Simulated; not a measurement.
# Ti2Cd: all-electron results

```
Ti Cd
1.0
    -1.43250    1.43250    6.71000
     1.43250   -1.43250    6.71000
     1.43250    1.43250   -6.71000
Ti Cd
2 1
Cartesian
  0.0000 0.0000 4.3481
  0.0000 0.0000 9.0719
  0.0000 0.0000 0.0000
```

Atoms are numbered in the order listed.

Conventional cell: a = 2.865 Å, b = 2.865 Å, c = 13.420 Å, α = 90.00°, β = 90.00°, γ = 90.00°. Ti (atom 1) is surrounded by 8 Ti at 2.84 to 2.87 Å and 4 Cd at 3.11 Å. Cd (atom 3) is surrounded by 4 Cd at 2.87 Å and 8 Ti at 3.11 Å.

The cell is COD entry 1525205, as deposited and not checked against the literature; nothing was relaxed.

Method: DFT, PBE, all-electron LAPW, scalar-relativistic.

Sampling and basis: a Γ-centred 16×16×16 k mesh, Fermi–Dirac smearing of 0.08 eV, basis error target 1 meV/atom, no spin polarisation.

```json
{
 "Pressure at this cell": "0.28 GPa",
 "Band gap": "none: bands cross the Fermi level, a metal",
 "Stress xx, yy, zz (compression positive)": "0.30, 0.30, 0.24 GPa",
 "Largest force": "0.00321 Ha/bohr on Ti1",
 "Density of states at the Fermi level (0.2 eV bin)": "1.95 states/eV per cell",
 "Löwdin charges (with 0.78 e of the cell spilling out of the atomic basis, so their sizes and signs hang on that basis)": "Ti1 -0.01, Cd3 0.80 e",
 "Volume per atom": "18.36 Å³"
}
```

Run time: the run behind this (3 atoms in its input) needed 2.2 min of wall time on one thread of Arm Neoverse V2, with a peak memory of 1.4 GiB. Command: `dft run input.yaml --threads 1 --pin off --max-ram 4096MiB --backend cpu --events-out ev --progress --plain --runs-dir out`. The host was shared with other jobs. The program was a development build.
